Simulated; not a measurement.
Li3Sb:

```
CELL_PARAMETERS angstrom
0.00000 3.27246 3.27246
3.27246 0.00000 3.27246
3.27246 3.27246 0.00000
ATOMIC_POSITIONS crystal
Sb 0.00000 0.00000 0.00000
Li 0.25000 0.25000 0.25000
Li 0.75000 0.75000 0.75000
Li 0.50000 0.50000 0.50000
```

The cell comes from a database or a generator and needn't be the stable form of this composition.

Base run:

- Program: an electronic-structure code
- Functional: LDA
- Potentials or basis: all-electron LAPW, scalar-relativistic
- Cutoff: 138 eV (chosen from the basis error)
- Basis error allowed: 0.002 eV/atom
- k mesh: 7 × 7 × 7
- Occupations: fermi-dirac, width 0.05 eV
- Spin: no spin polarisation

Its results: band gap on the k mesh 0.83 eV, indirect (least direct gap 2.25 eV); pressure -2.4 GPa.

Q: After a change of settings the same cell gave: band gap on the k mesh 0.81 eV, indirect (least direct gap 2.30 eV); pressure 0.1 GPa. Which change was it?
A. functional from LDA to r2SCAN
B. functional from LDA to PBE
C. functional from LDA to PBEsol

A: B.

PBE binds less tightly than LDA, so the same cell stands under more pressure.

Caveats: spin-orbit coupling is left out, which moves the levels of the heavy elements; the mesh misses the band edges, which the band path finds closer together.

Wall time of the runs with 4 atoms in the input: LDA band structure, 3.9 s; PBE band structure, 3.9 s; PBEsol band structure, 4.4 s; r2SCAN band structure, 4.9 s. They ran on 2 threads of Arm Neoverse V1. This isn't a like-for-like benchmark. The hosts were shared, and the program was a development build.
